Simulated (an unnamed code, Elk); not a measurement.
**unnamed-code LAPW against Elk on KCl**

```xyz
2
Lattice="0.0000 3.1561 3.1561 3.1561 0.0000 3.1561 3.1561 3.1561 0.0000" Properties=species:S:1:pos:R:3 pbc="T T T"
K     0.0000    0.0000    0.0000
Cl    3.1561    3.1561    3.1561
```

Atoms are numbered in the order listed.

Structure: COD 9003114, as refined from experiment and not relaxed.

All numbers are computed: DFT, PBE, all-electron LAPW, scalar-relativistic (unnamed code); DFT, PBE, all-electron APW+lo, Dirac cores, scalar-relativistic bands (Elk 11.2.3 with local patches).

For LAPW: a Γ-centred 7×7×7 k mesh, Fermi–Dirac smearing of 0.03 eV, basis error target 0.5 meV/atom, no spin polarisation. Elk uses a Γ-centred 7×7×7 k mesh, Fermi–Dirac smearing of 0.0272 eV, R·Kmax = 8 on the mean sphere radius, lmax = 10; local orbitals for empty d or f shells were added to the species files.

Levels are in eV from the valence-band top of each run, named by the unnamed code's filling and matched by band index.

| quantity | unnamed code | Elk | difference |
| --- | --- | --- | --- |
| band gap (eV) | 5.157 | 5.183 | +0.026 |
| third level below zero at K (0.375, 0.375, 0.750) | -0.556 | -0.552 | +0.004 |
| highest filled level at K (0.375, 0.375, 0.750) | -0.284 | -0.283 | +0.001 |
| lowest empty level at K (0.375, 0.375, 0.750) | 7.266 | 7.292 | +0.026 |
| third level below zero at L (0.500, 0.500, 0.500) | -1.037 | -1.030 | +0.007 |
| highest filled level at L (0.500, 0.500, 0.500) | -0.318 | -0.317 | +0.001 |
| lowest empty level at L (0.500, 0.500, 0.500) | 7.554 | 7.581 | +0.027 |
| lowest empty level at Γ (0.000, 0.000, 0.000) | 5.157 | 5.183 | +0.026 |

Problem. How closely do the listed levels (all under 8 eV) agree, and where least?

Solution. On average within 13 meV; the largest difference is 27 meV, for the lowest empty level at L (0.500, 0.500, 0.500). Mesh, smearing or basis can differ between the runs, so the differences give a measure of numerical error and don't rank the programs.

Wall times with 2 atoms in the input: unnamed code, 11 s on one thread of Intel Xeon Platinum 8488C (Sapphire Rapids). The hosts were shared with other jobs. The unnamed code was a development build.
